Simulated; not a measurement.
**YMg: strain energy, fitted**

YMg, Pm-3m, a = 3.803 Å. The structure is a COD entry; whether it is the stable form wasn't checked. The program: PBE, PAW, 420 eV, Γ-centred 12×12×12 mesh on 2 atoms, Gaussian smearing 0.10 eV; no spin polarisation. Series: biaxial strain in the a-b plane, c and atoms relaxed; x is the strain in per cent. y is the free energy over the unstrained cell, V0 = 27.503 Å³/atom.

| x (%) | y (meV/atom) |
| --- | --- |
| -6.0 | ? |
| -4.0 | 10.54 |
| -2.0 | 2.64 |
| 0.0 | 0.00 |
| 2.0 | 3.01 |
| 4.0 | 12.45 |
| 6.0 | 28.21 |

Task: Fit y = c2 x² + c3 x³ to the other rows, turn c2 into a modulus, and predict the missing energy.

Result: Least squares on the rows shown. y = 0.71126 x² + 0.012512 x³. In eV per unit strain² c2 is 7.113; M is the biaxial modulus (E = M V0 ε²): 7.113 × 160.2 / (27.503) = 41 GPa. At x = -6.0 the fit asked for gives 22.90 meV/atom. The run gave 23.75 meV/atom, so the fit is 0.85 meV/atom too low, 3 % of the span of the series, against an rms of 0.14 meV/atom on the fitted rows. The row lies outside the fitted range. With a term in x⁴ added, a fit to the same known rows predicts 21.85 meV/atom, further off still.

Wall-clock times with 2 atoms in the input, where recorded: PBE single point, 4.3 s; PBE cell relaxation (6 runs), 17 to 22 s each. They ran on one thread (processor not recorded). This isn't a like-for-like benchmark. The program was a development build.
